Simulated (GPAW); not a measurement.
# MgTe (P6_3mc) in GPAW: a series of runs

One crystal, MgTe, is run at these levels: PBE; tasks: dielectric tensor.

Everything below comes from runs of GPAW 26.7.0. Logs are shortened: lines on timing, memory, paths and dates and some standing lists are left out, and cuts for length are marked. The log counts tension as positive stress, the text compression.

### Step 1. The structure

Symmetry: P6_3mc, No. 186, hexagonal system. The conventional cell has a = 4.520 Å, b = 4.520 Å, c = 7.330 Å, α = 90.00°, β = 90.00°, γ = 120.00°. Te (site symmetry 3m) is surrounded by 4 Mg at 2.74 to 2.82 Å. Around Mg (site symmetry 3m) lie 4 Te at 2.74 to 2.82 Å.

### Step 2. Dielectric tensor, PBE

run.py reads:

```python
import numpy as np
from ase.dft.bandgap import bandgap
from ase.io import read, write
from gpaw import GPAW, PW
from gpaw.response.df import DielectricFunction

atoms = read('POSCAR')

calc = GPAW(mode=PW(600),
            xc='PBE',
            kpts={'size': (6, 6, 3), 'gamma': True},
            occupations={'name': 'fermi-dirac', 'width': 0.001},
            nbands=28,
            convergence={'density': 1e-06},
            maxiter=150,
            txt='gpaw.txt')
atoms.calc = calc
energy = atoms.get_potential_energy()
calc.write('gs.gpw')
write('result.traj', atoms)
print(f'Energy: {energy:.6f} eV')
print('Fermi level:', round(calc.get_fermi_level(), 4), 'eV')
print(f'Gap: {bandgap(calc)[0]:.4f} eV, direct: {bandgap(calc, direct=True)[0]:.4f} eV')

for size in [(6, 6, 4)]:
    name = 'x'.join(str(n) for n in size)
    dense = calc.fixed_density(kpts={'size': size, 'gamma': True},
                               nbands=62, convergence={'bands': 56, 'eigenstates': 1e-7},
                               update_fermi_level=True, txt=f'dense-{name}.txt')
    dense.write(f'{name}.gpw', mode='all')
    df = DielectricFunction(f'{name}.gpw', frequencies=np.array([0.0]), hilbert=False, eta=0.001,
                            ecut=80, nbands=56, intraband=False, txt=f'df-{name}.txt')
    for xc in ['RPA']:
        for direction in ['x', 'y', 'z', [0, 1, 1], [1, 0, 1], [1, 1, 0]]:
            e0, e = df.get_macroscopic_dielectric_constant(xc=xc, direction=direction)
            print(f'{name} {xc} {direction}: {e0:.4f} without, {e:.4f} with local fields')
```

POSCAR reads:

```
MgTe
1.0
    4.5200000000      0.0000000000      0.0000000000
   -2.2600000000      3.9144348251      0.0000000000
    0.0000000000      0.0000000000      7.3300000000
Te Mg
2 2
Direct
    0.6666666667      0.3333333333      0.8850000000
    0.3333333333      0.6666666667      0.3850000000
    0.6666666667      0.3333333333      0.5000000000
    0.3333333333      0.6666666667      0.0000000000
```

Potentials or basis: GPAW PAW data sets (gpaw-data 1.2.1), pw.

On the command line:

```console
OMP_NUM_THREADS=1 python run.py
```

gpaw.txt:

```text
__  _  _
 | _ |_)|_||  |
 |__||  | ||/\| - 26.7.0

Input parameters:
  mode=PW(ecut=600.0),
  convergence={'density': 1e-06},
  kpts=MonkhorstPack(size=(6, 6, 3), gamma=True),
  maxiter=150,
  nbands=28,
  occupations=Occupations(name='fermi-dirac', width=0.001),
  xc=XC(name='PBE')

Diagonalizing LCAO Hamiltonian
Converting LCAO to pw mode

            Te

        Te  Mg

        Mg

Atoms  # Å, Bohr magnetons
|   | symbol |         x |        y |        z |    initial magnetic moments |
|---|--------|-----------|----------|----------|-----------------------------|
| 0 |     Te |  2.260000 | 1.304812 | 6.487050 | ( 0.0000,  0.0000,  0.0000) |
| 1 |     Te | -0.000000 | 2.609623 | 2.822050 | ( 0.0000,  0.0000,  0.0000) |
| 2 |     Mg |  2.260000 | 1.304812 | 3.665000 | ( 0.0000,  0.0000,  0.0000) |
| 3 |     Mg | -0.000000 | 2.609623 | 0.000000 | ( 0.0000,  0.0000,  0.0000) |

Unit cell  # Å
| periodic |         x |        y |        z |  lengths |     angles |
|----------|-----------|----------|----------|----------|------------|
|      yes |  4.520000 | 0.000000 | 0.000000 | 4.520000 |  90.000000 |
|      yes | -2.260000 | 3.914435 | 0.000000 | 4.520000 |  90.000000 |
|      yes |  0.000000 | 0.000000 | 7.330000 | 7.330000 | 120.000000 |

Number of symmetries: 6
Symmetry operations  # r_c * U_cc + t_c -> r_c
|   | kind |            matrix            |
|---|------|------------------------------|
| 0 |  σ   |  1, 1, 0,  0,-1, 0,  0, 0, 1 |
| 1 |  E   |  1, 0, 0,  0, 1, 0,  0, 0, 1 |
| 2 |  C3  |  0, 1, 0, -1,-1, 0,  0, 0, 1 |
| 3 |  σ   |  0,-1, 0, -1, 0, 0,  0, 0, 1 |
| 4 |  σ   | -1, 0, 0,  1, 1, 0,  0, 0, 1 |
| 5 |  C3  | -1,-1, 0,  1, 0, 0,  0, 0, 1 |

BZ-sampling:
  Number of BZ points: 108
  Number of IBZ points: 17

  Monkhorst-Pack size: [6, 6, 3]
  Monkhorst-Pack shift: [0.08333333333333333, 0.08333333333333333, 0.0]

K-points  # in reciprocal-cell coordinates
|     |                                coordinates |     weight |
|-----|--------------------------------------------|------------|
|   0 | (  0.00000000,   0.00000000,   0.00000000) | 0.00925926 |
|   1 | (  0.00000000,   0.00000000,   0.33333333) | 0.01851852 |
|   2 | (  0.16666667,   0.00000000,  -0.33333333) | 0.05555556 |
|   3 | (  0.16666667,   0.00000000,   0.00000000) | 0.05555556 |
|   4 | (  0.16666667,   0.00000000,   0.33333333) | 0.05555556 |
|   5 | (  0.33333333,  -0.16666667,   0.00000000) | 0.05555556 |
|   6 | (  0.33333333,  -0.16666667,   0.33333333) | 0.11111111 |
|   7 | (  0.33333333,   0.00000000,  -0.33333333) | 0.05555556 |
|   8 | (  0.33333333,   0.00000000,   0.00000000) | 0.05555556 |
|   9 | (  0.33333333,   0.00000000,   0.33333333) | 0.05555556 |
| ... |                                            |            |
|  16 | (  0.50000000,   0.50000000,   0.33333333) | 0.05555556 |

Plane wave coefficients: 4377
Cutoff: 600.0 eV

Spin-components: 1 (collinear spins)
Bands:           28
Projectors:      20
Spin-degeneracy: 2
Datatype:        complex128

Parallelization:
  kpt:    1
  domain: 1
  band:   1

Density:
  Valence electrons: 32.0
  Components: 1
  Grid points: [27 27 42]
  Charge: 0.0  # |e|

Potential:
  Grid points: [27 27 42]

species:
  Te:
    name:    Tellurium
    Z:       52.0
    valence: 6
    core:    46
    charge:  0.0  # [|e|]
    compensation charges:
      type: gauss
      rc: 0.36  # [Å]
      lmax: 2
    cutoffs:
      filter: 2.09  # [Å]
      core: 3.17  # [Å]
    projectors
    | kind |    occ | energy [eV] | rcut [Å] |
    |------|--------|-------------|----------|
    |   5s |  2.000 |     -15.089 |    1.180 |
    |   5p |  4.000 |      -5.955 |    1.196 |
    |    s |        |      12.123 |    1.180 |
    |    p |        |      21.256 |    1.196 |
    |    d |        |       0.000 |    1.238 |

    Using partial waves for Te as LCAO basis

  Mg:
    name:    Magnesium
    Z:       12.0
    valence: 10
    core:    2
    charge:  0.0  # [|e|]
    compensation charges:
      type: gauss
      rc: 0.33  # [Å]
      lmax: 2
    cutoffs:
      filter: 1.86  # [Å]
      core: 0.54  # [Å]
    projectors
    | kind |    occ | energy [eV] | rcut [Å] |
    |------|--------|-------------|----------|
    |   2s |  2.000 |     -79.840 |    1.090 |
    |   3s |  2.000 |      -4.705 |    1.090 |
    |   2p |  6.000 |     -46.613 |    1.085 |
    |   3p |  0.000 |      -1.330 |    1.085 |
    |    d |        |       0.000 |    1.037 |

    Using partial waves for Mg as LCAO basis

Reference energy: -380480.656645  # eV

eigensolver:
  PPCG
  Converge bands: occupied
  niter=2

density mixing:
  MSR1-Mixer
  Pratt-step length: 0.05
  Maximum mixing coefficient: 0.75
  Old densities: 10
  SVD Regularization: 0.005
  Good broyden scale: 1.0
  Trust region scale: 1.0
  Backstep threshold: 4.0
  History deletion threshold: 6.0
  Fourier metric: weight=20.0, sigma=0.015

occupation numbers:
  Fermi-Dirac:
    width: 0.0010  # eV

poisson solver:
  ecut: 4800.0  # eV

xc functional:
  name: PBE with 2 nearest neighbor stencil

convergence criteria:
- Maximum integral of absolute [dens]ity change: 1e-06 electrons / valence electron
- Maximum [total energy] change in last 3 cyles: 0.0005 eV / valence electron
- Maximum integral of absolute [eigenst]ate change: 4e-08 eV^2 / valence electron
maximum number of iterations: 150

SCF iterations
|iter     | |      energy | eigst |  dens |
|---------|-|-------------|-------|-------|
|iter:   1| |  -13.332854 | +0.17 |       |
|iter:   2| |  -13.289109 | -1.74 | -1.18 |
|iter:   3| |  -13.089904 | -1.62 | -1.22 |
|iter:   4| |  -13.102422 | -2.83 | -1.80 |
|iter:   5| |  -13.104748c| -3.52 | -2.29 |
|iter:   6| |  -13.104815c| -4.98 | -3.15 |
|iter:   7| |  -13.104818c| -5.93 | -3.68 |
|iter:   8| |  -13.104818c| -6.82 | -4.03 |
|iter:   9| |  -13.104818c| -7.45c| -4.76 |
|iter:  10| |  -13.104818c| -8.17c| -5.34 |
|iter:  11| |  -13.104818c| -8.47c| -6.26c|

Converged in 11 steps
Energy contributions relative to reference atoms: (reference = -380480.656645)

Energy contributions:
  Kinetic:          27.651249
  Coulomb:         -25.110693
  Zero:              0.362507
  External:          0.000000
  Xc:              -16.007881
  Entropy:          -0.000000
  Spinorbit:         0.000000
  ----------------------------
  Free energy:     -13.104818
  Extrapolated:    -13.104818

dipole moment: (-0.000064, -0.000111, -4.159707)  # |e|*Ang

Fermi level: 3.485
Eigenvalues  # (at kpt = [0.000, 0.000, 0.000])
| band index |      eig [eV] | occ [0-2] |
|------------|---------------|-----------|
|          0 |       -72.764 |     2.000 |
|        ... |               |           |
|          8 |        -7.937 |     2.000 |
|          9 |        -7.279 |     2.000 |
|         10 |        -0.914 |     2.000 |
|         11 |         1.839 |     2.000 |
|         12 |         1.839 |     2.000 |
|         13 |         2.342 |     2.000 |
[... 8 lines left out ...]
|         22 |         8.683 |     0.000 |
|         23 |         9.732 |     0.000 |
|        ... |               |           |
|         27 |        11.620 |     0.000 |

Gap: 2.573 eV
Transition (v -> c):
  (s=0, k=0, n=15, [0.00, 0.00, 0.00]) -> (s=0, k=0, n=16, [0.00, 0.00, 0.00])
No difference between direct/indirect transitions
# Writing to gs.gpw (mode='')
```

It took 4 min on 1 thread of Arm Neoverse V1, shared host; peak memory 0.53 GiB.

What came out:

* Free energy: -13.1048 eV
* Band gap on the k mesh: 2.57 eV, direct
* Electronic dielectric tensor (diagonal): 5.00, 5.00, 5.06

Electronic dielectric tensor:
```
5.00 0.00 0.00
0.00 5.00 0.00
0.00 0.00 5.06
```

Caveat: the long-wavelength limit can be off by a per cent or two; spin-orbit coupling is left out, which moves the levels of the heavy elements.

### Step 3. Dielectric tensor, PBE

This run uses another cell than the first one, of 32.91 Å³/atom, 1.015 times its volume.

run.py is that of step 2.

Edit POSCAR of step 2 so:

```diff
@@ -3,4 +3,4 @@
     4.5200000000      0.0000000000      0.0000000000
-   -2.2600000000      3.9144348251      0.0000000000
-    0.0000000000      0.0000000000      7.3300000000
+   -2.2600000000      3.9144348300      0.0000000000
+    0.0000000000      0.0000000000      7.4399500000
 Te Mg
```

Potentials or basis: GPAW PAW data sets (gpaw-data 1.2.1), pw.

On the command line:

```console
OMP_NUM_THREADS=1 python run.py
```

gpaw.txt:

```text
__  _  _
 | _ |_)|_||  |
 |__||  | ||/\| - 26.7.0

Input parameters:
  mode=PW(ecut=600.0),
  convergence={'density': 1e-06},
  kpts=MonkhorstPack(size=(6, 6, 3), gamma=True),
  maxiter=150,
  nbands=28,
  occupations=Occupations(name='fermi-dirac', width=0.001),
  xc=XC(name='PBE')

Diagonalizing LCAO Hamiltonian
Converting LCAO to pw mode

            Te

        Te  Mg

        Mg

Atoms  # Å, Bohr magnetons
|   | symbol |         x |        y |        z |    initial magnetic moments |
|---|--------|-----------|----------|----------|-----------------------------|
| 0 |     Te |  2.260000 | 1.304812 | 6.584356 | ( 0.0000,  0.0000,  0.0000) |
| 1 |     Te | -0.000000 | 2.609623 | 2.864381 | ( 0.0000,  0.0000,  0.0000) |
| 2 |     Mg |  2.260000 | 1.304812 | 3.719975 | ( 0.0000,  0.0000,  0.0000) |
| 3 |     Mg | -0.000000 | 2.609623 | 0.000000 | ( 0.0000,  0.0000,  0.0000) |

Unit cell  # Å
| periodic |         x |        y |        z |  lengths |     angles |
|----------|-----------|----------|----------|----------|------------|
|      yes |  4.520000 | 0.000000 | 0.000000 | 4.520000 |  90.000000 |
|      yes | -2.260000 | 3.914435 | 0.000000 | 4.520000 |  90.000000 |
|      yes |  0.000000 | 0.000000 | 7.439950 | 7.439950 | 120.000000 |

Number of symmetries: 2
Symmetry operations  # r_c * U_cc + t_c -> r_c
|   | kind |            matrix            |
|---|------|------------------------------|
| 0 |  E   |  1, 0, 0,  0, 1, 0,  0, 0, 1 |
| 1 |  σ   | -1, 0, 0,  1, 1, 0,  0, 0, 1 |

BZ-sampling:
  Number of BZ points: 108
  Number of IBZ points: 34

  Monkhorst-Pack size: [6, 6, 3]
  Monkhorst-Pack shift: [0.08333333333333333, 0.08333333333333333, 0.0]

K-points  # in reciprocal-cell coordinates
|     |                                coordinates |     weight |
|-----|--------------------------------------------|------------|
|   0 | (  0.00000000,   0.00000000,   0.00000000) | 0.00925926 |
|   1 | (  0.00000000,   0.00000000,   0.33333333) | 0.01851852 |
|   2 | (  0.00000000,   0.16666667,  -0.33333333) | 0.01851852 |
|   3 | (  0.00000000,   0.16666667,   0.00000000) | 0.01851852 |
|   4 | (  0.00000000,   0.16666667,   0.33333333) | 0.01851852 |
|   5 | (  0.00000000,   0.33333333,  -0.33333333) | 0.01851852 |
|   6 | (  0.00000000,   0.33333333,   0.00000000) | 0.01851852 |
|   7 | (  0.00000000,   0.33333333,   0.33333333) | 0.01851852 |
|   8 | (  0.00000000,   0.50000000,   0.00000000) | 0.00925926 |
|   9 | (  0.00000000,   0.50000000,   0.33333333) | 0.01851852 |
| ... |                                            |            |
|  33 | (  0.50000000,   0.50000000,   0.33333333) | 0.03703704 |

Plane wave coefficients: 4425
Cutoff: 600.0 eV

Spin-components: 1 (collinear spins)
Bands:           28
Projectors:      20
Spin-degeneracy: 2
Datatype:        complex128

Parallelization:
  kpt:    1
  domain: 1
  band:   1

Density:
  Valence electrons: 32.0
  Components: 1
  Grid points: [27 27 45]
  Charge: 0.0  # |e|

Potential:
  Grid points: [27 27 45]

species:
  Te:
    name:    Tellurium
    Z:       52.0
    valence: 6
    core:    46
    charge:  0.0  # [|e|]
    compensation charges:
      type: gauss
      rc: 0.36  # [Å]
      lmax: 2
    cutoffs:
      filter: 2.09  # [Å]
      core: 3.17  # [Å]
    projectors
    | kind |    occ | energy [eV] | rcut [Å] |
    |------|--------|-------------|----------|
    |   5s |  2.000 |     -15.089 |    1.180 |
    |   5p |  4.000 |      -5.955 |    1.196 |
    |    s |        |      12.123 |    1.180 |
    |    p |        |      21.256 |    1.196 |
    |    d |        |       0.000 |    1.238 |

    Using partial waves for Te as LCAO basis

  Mg:
    name:    Magnesium
    Z:       12.0
    valence: 10
    core:    2
    charge:  0.0  # [|e|]
    compensation charges:
      type: gauss
      rc: 0.33  # [Å]
      lmax: 2
    cutoffs:
      filter: 1.86  # [Å]
      core: 0.54  # [Å]
    projectors
    | kind |    occ | energy [eV] | rcut [Å] |
    |------|--------|-------------|----------|
    |   2s |  2.000 |     -79.840 |    1.090 |
    |   3s |  2.000 |      -4.705 |    1.090 |
    |   2p |  6.000 |     -46.613 |    1.085 |
    |   3p |  0.000 |      -1.330 |    1.085 |
    |    d |        |       0.000 |    1.037 |

    Using partial waves for Mg as LCAO basis

Reference energy: -380480.656645  # eV

eigensolver:
  PPCG
  Converge bands: occupied
  niter=2

density mixing:
  MSR1-Mixer
  Pratt-step length: 0.05
  Maximum mixing coefficient: 0.75
  Old densities: 10
  SVD Regularization: 0.005
  Good broyden scale: 1.0
  Trust region scale: 1.0
  Backstep threshold: 4.0
  History deletion threshold: 6.0
  Fourier metric: weight=20.0, sigma=0.015

occupation numbers:
  Fermi-Dirac:
    width: 0.0010  # eV

poisson solver:
  ecut: 4800.0  # eV

xc functional:
  name: PBE with 2 nearest neighbor stencil

convergence criteria:
- Maximum integral of absolute [dens]ity change: 1e-06 electrons / valence electron
- Maximum [total energy] change in last 3 cyles: 0.0005 eV / valence electron
- Maximum integral of absolute [eigenst]ate change: 4e-08 eV^2 / valence electron
maximum number of iterations: 150

SCF iterations
|iter     | |      energy | eigst |  dens |
|---------|-|-------------|-------|-------|
|iter:   1| |  -13.349941 | +0.17 |       |
|iter:   2| |  -13.304750 | -1.73 | -1.18 |
|iter:   3| |  -13.100496 | -1.60 | -1.22 |
|iter:   4| |  -13.113093 | -2.83 | -1.79 |
|iter:   5| |  -13.115465c| -3.51 | -2.28 |
|iter:   6| |  -13.115534c| -4.96 | -3.15 |
|iter:   7| |  -13.115537c| -5.90 | -3.67 |
|iter:   8| |  -13.115537c| -6.77 | -4.01 |
|iter:   9| |  -13.115537c| -8.31c| -4.76 |
|iter:  10| |  -13.115537c| -8.66c| -5.32 |
|iter:  11| |  -13.115537c| -9.02c| -6.14c|

Converged in 11 steps
Energy contributions relative to reference atoms: (reference = -380480.656645)

Energy contributions:
  Kinetic:          25.624965
  Coulomb:         -23.435655
  Zero:              0.363469
  External:          0.000000
  Xc:              -15.668316
  Entropy:          -0.000000
  Spinorbit:         0.000000
  ----------------------------
  Free energy:     -13.115537
  Extrapolated:    -13.115537

dipole moment: (-0.000064, -0.000111, -4.462944)  # |e|*Ang

Fermi level: 3.321
Eigenvalues  # (at kpt = [0.000, 0.000, 0.000])
| band index |      eig [eV] | occ [0-2] |
|------------|---------------|-----------|
|          0 |       -72.903 |     2.000 |
|        ... |               |           |
|          8 |        -7.998 |     2.000 |
|          9 |        -7.390 |     2.000 |
|         10 |        -0.966 |     2.000 |
|         11 |         1.774 |     2.000 |
|         12 |         1.774 |     2.000 |
|         13 |         2.239 |     2.000 |
[... 8 lines left out ...]
|         22 |         8.552 |     0.000 |
|         23 |         9.672 |     0.000 |
|        ... |               |           |
|         27 |        11.416 |     0.000 |

Gap: 2.530 eV
Transition (v -> c):
  (s=0, k=0, n=15, [0.00, 0.00, 0.00]) -> (s=0, k=0, n=16, [0.00, 0.00, 0.00])
No difference between direct/indirect transitions
# Writing to gs.gpw (mode='')
```

stdout:

```text
Energy: -13.115537 eV
Fermi level: 3.3214 eV
Gap: 2.5300 eV, direct: 2.5300 eV
6x6x4 RPA x: 6.0051 without, 4.9869 with local fields
6x6x4 RPA y: 6.0051 without, 4.9869 with local fields
6x6x4 RPA z: 6.0704 without, 5.0528 with local fields
6x6x4 RPA [0, 1, 1]: 6.0377 without, 5.0198 with local fields
6x6x4 RPA [1, 0, 1]: 6.0377 without, 5.0198 with local fields
6x6x4 RPA [1, 1, 0]: 6.0051 without, 4.9869 with local fields
```

df-6x6x4.txt:

```text
FrequencyGridDescriptor(from 0.000 to 0.000 eV, 1 points)
FrequencyGridDescriptor(from 0.000 to 0.000 eV, 1 points)

Calculating chi0 body with:
    Ground state adapter containing:
    Number of spins: 1
    Number of kpoints: 144
    Number of irreducible kpoints: 47
    Number of completely occupied states: 16
    Number of partially occupied states: 16

    Linear response parametrization:
    q_c: [0.0, 0.0, 0.0]
    Number of frequency points: 1
    Planewave cutoff: 80.0
    Number of bands: 56
    Number of planewaves: 233
    Broadening (eta): 0.001

Integrating chi0 body.

Symmetries of q_c:
    Direct symmetries (Uq -> q): 2
    Indirect symmetries (TUq -> q): 2
In total 4 allowed symmetries.

Integral kind: response function

Calculating chi0 optical extensions with:
    Ground state adapter containing:
    Number of spins: 1
    Number of kpoints: 144
    Number of irreducible kpoints: 47
    Number of completely occupied states: 16
    Number of partially occupied states: 16

    Linear response parametrization:
    Number of frequency points: 1
    Planewave cutoff: 80.0
    Number of bands: 56
    Number of planewaves: 233
    Broadening (eta): 0.001
Integrating chi0 head and wings.

Symmetries of q_c:
    Direct symmetries (Uq -> q): 2
    Indirect symmetries (TUq -> q): 2
In total 4 allowed symmetries.

Integral kind: response function wings

Finished calculating chi0
```

It took 8.3 min on 1 thread of Arm Neoverse V1, shared host; peak memory 0.72 GiB.

What came out:

| Item | Value |
| --- | --- |
| Free energy | -13.1155 eV |
| Band gap on the k mesh | 2.53 eV, direct |
| Electronic dielectric tensor (diagonal) | 4.99, 4.99, 5.05 |

Electronic dielectric tensor:
```
4.99 0.00 0.00
0.00 4.99 0.00
0.00 0.00 5.05
```

Caveat: the long-wavelength limit can be off by a per cent or two; spin-orbit coupling is left out, which moves the levels of the heavy elements.
